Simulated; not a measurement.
CuO under changes of volume

One of the cells (11.053 Å³/atom); the others are scaled copies at fixed shape and fractional positions:

```
CELL_PARAMETERS angstrom
1.99097 -2.15355 0.00000
1.99097 2.15355 0.00000
0.00000 0.00000 5.15593
ATOMIC_POSITIONS crystal
Cu 0.50000 0.00000 0.00000
Cu 0.00000 0.50000 0.50000
O 0.50000 0.50000 0.25000
O 0.50000 0.50000 0.75000
```

Measurements of this composition are mostly on another form, of space group No. 15.

- Program: an electronic-structure code
- Functional: PBE
- Potentials or basis: built-in PAW
- Cutoff: 420 eV (not typed: the program's choice for these potentials)
- k mesh: 9 × 9 × 5
- Occupations: fermi-dirac, width 0.05 eV
- Spin: no spin polarisation

```tsv
volume (Å³/atom)	energy over the lowest point (meV/atom)	pressure (GPa)
10.390	27.93	12.7
10.611	13.33	8.5
10.832	?	?
11.053	0.00	1.4
11.274	0.18	-1.6
11.496	4.24	-4.2
11.717	11.84	-6.6
```

What does the run at 10.832 Å³/atom give?

Energy over the lowest point 4.22 meV/atom; pressure 4.8 GPa.

Worked out: A Birch-Murnaghan fit of order 3 (a polynomial in V^(-2/3)) to the other rows has its minimum at 11.15 Å³/atom with B0 = V·E''(V) = 152 GPa and B' = 4.7 at fixed shape and positions, which overstates the stiffness. It gives 4.22 meV/atom at 10.832 Å³/atom, against the run's 4.22, and -dE/dV = 4.8 GPa, against 4.8.

Energies are extrapolated to zero smearing.

Caveats: the run has no spin polarisation.

Timing: 7 timed runs behind this (PBE single point; inputs of 4 atoms) needed 2.5 to 4.8 s of wall time each (median 4 s), on 2 threads of AMD EPYC 7R43 (Zen 3). Launch command: `dft run input.yaml --threads 2 --pin off --max-ram 5120MiB --backend cpu --events-out ev --progress --plain --runs-dir out`. The hosts were shared, and the program was a development build.
